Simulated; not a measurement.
## LaSe under changes of volume

One of the cells (27.818 Å³/atom); the others are scaled copies at fixed shape and fractional positions:

```xyz
2
Lattice="0.0000 3.0300 3.0300 3.0300 0.0000 3.0300 3.0300 3.0300 0.0000" Properties=species:S:1:pos:R:3 pbc="T T T"
La    0.0000    0.0000    0.0000
Se    3.0300    3.0300    3.0300
```

* Program: an electronic-structure code
* Functional: PBE
* Potentials or basis: all-electron LAPW, scalar-relativistic
* Cutoff: 187 eV (chosen from the basis error)
* Basis error allowed: 0.0005 eV/atom
* k mesh: 8 × 8 × 8
* Occupations: fermi-dirac, width 0.05 eV
* Spin: no spin polarisation

```tsv
volume (Å³/atom)	energy over the lowest point (meV/atom)	pressure (GPa)
26.149	47.71	7.1
26.705	26.55	5.1
27.262	?	?
27.818	3.35	1.7
28.374	0.00	0.3
28.931	1.41	-1.0
29.487	7.09	-2.2
```

What does the run at 27.262 Å³/atom give?

Energy over the lowest point 11.99 meV/atom; pressure 3.3 GPa.

Worked out: A Birch-Murnaghan fit of order 3 (a polynomial in V^(-2/3)) to the other rows has its minimum at 28.48 Å³/atom with B0 = V·E''(V) = 69 GPa and B' = 4.6. It gives 11.98 meV/atom at 27.262 Å³/atom, against the run's 11.99, and -dE/dV = 3.3 GPa, against 3.3.

Energies are extrapolated to zero smearing.

Cost: 7 timed runs behind this (PBE single point; inputs of 2 atoms) took 2.1 to 2.3 s of wall time each (median 2.2 s), on 2 threads of AMD EPYC 9R45 (Zen 5). Launch command: `dft run input.yaml --threads 2 --pin off --max-ram 5120MiB --backend cpu --events-out ev --progress --plain --runs-dir out`. The hosts were shared with other jobs. The program was a development build.
